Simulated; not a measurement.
Runs of the program on BiClO. Symmetry: P4/nmm, No. 129, tetragonal system. Conventional cell: a = 3.886 Å, b = 3.886 Å, c = 7.349 Å, α = 90.00°, β = 90.00°, γ = 90.00°. Bi (site symmetry 4mm) has 4 O at 2.31 Å as nearest neighbours. Cl (site symmetry 4mm) has 5 Bi at 3.06 to 3.50 Å and 4 O at 3.24 Å and 4 Cl at 3.50 Å as nearest neighbours. Around O (site symmetry -4m2) lie 4 Bi at 2.31 Å.

```tsv
task	level	spin	cell	k mesh	cutoff (eV)	points for each segment of the path	gap on the mesh (eV)	pressure (GPa)	largest force (eV/Å)
relaxation of cell and atoms	revPBE	off	relaxed	7 × 7 × 4	420	-	2.76	0.0	0.01
band structure	r2SCAN	off	as given	7 × 7 × 4	500	14	3.05	1.3	0.04
band structure	revPBE	off	as given	7 × 7 × 4	420	14	(a)	6.3	0.41
band structure	BLYP	off	as given	7 × 7 × 4	420	14	2.74	8.6	(b)
band structure	r2SCAN	SOC, no magnetisation	as given	5 × 5 × 3	500	14	2.82	(c)	0.08
```

Alike in all rows: potentials or basis built-in PAW; smearing fermi-dirac 0.05 eV.

Problem. Estimate the missing entries.

Solution. (a) 2.70; (b) 0.57; (c) 1.6.

Caveats: the PAW data sets come from PBE, with cores solved anew for the run's functional, which leaves a small shift of forces and pressure; spin-orbit coupling is left out, which as a rule narrows the gap of such compounds by several tenths of an eV (some runs); odd divisions of the mesh miss points on the zone boundary, where band edges often lie, so the gap on the mesh can be too wide (some runs); the plane-wave basis is chosen anew once the cell has moved, so the energies of steps on either side of that aren't comparable (some runs); this functional lacks dispersion, which binds the layers, so the pressure and a relaxed spacing across them are unreliable, and here the layers came unbound (some runs).

A k mesh can miss the band edges, and rows without SOC leave out spin-orbit coupling on Bi.

Runs at the PBE level aren't shown here.

Wall times with 6 atoms in the input: r2SCAN band structure, 11 s; BLYP band structure, 22 s; revPBE band structure, 31 s; revPBE cell relaxation, 45 s; r2SCAN band structure with spin-orbit coupling, 4.6 min. They ran on 2 threads of various Arm Neoverse and Intel Xeon processors. Launch command: `dft run input.yaml --threads 2 --pin off --max-ram 5632MiB --backend cpu --events-out ev --progress --plain --runs-dir out`. The times give a sense of scale, and aren't a controlled comparison. The hosts were shared with other jobs. The program was a development build.
